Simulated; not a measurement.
Crystal: TiAs.

```xyz
4
Lattice="3.6802 0.0000 0.0000 -1.8401 3.1871 0.0000 0.0000 0.0000 6.0237" Properties=species:S:1:pos:R:3 pbc="T T T"
As    0.0000    2.1248    1.5059
As    1.8401    1.0624    4.5178
Ti    0.0000    0.0000    0.0000
Ti    0.0000    0.0000    3.0118
```

The cell is a database's computed one.

Base run:

* Program: an electronic-structure code
* Functional: PBEsol
* Potentials or basis: built-in PAW
* Cutoff: 420 eV (not typed: the program's choice for these potentials)
* k mesh: 8 × 8 × 5
* Occupations: fermi-dirac, width 0.05 eV
* Spin: no spin polarisation
* Hubbard terms: Ti d U = 5 eV

Its results: band gap on the k mesh none (metal or under the smearing width); pressure 3.7 GPa.

Problem. The run is repeated on the same cell with these changes: hubbard terms from Ti d U = 5 eV to Ti d U = 4 eV. What comes out?

Solution. Band gap on the k mesh none (metal or under the smearing width); pressure 1.5 GPa.

Caveats: U without spin polarisation on a metal has little footing; the PAW data sets come from PBE, with cores solved anew for the run's functional, which leaves a small shift of forces and pressure; the U is typed as a test and isn't derived for this compound.

Time and hardware: of two timed runs behind this (PBEsol+U band structure; inputs of 4 atoms), the shorter took 9.1 s of wall time and the longer 12 s, on 2 threads of Arm Neoverse V1. The hosts were shared with other jobs. The program was a development build.
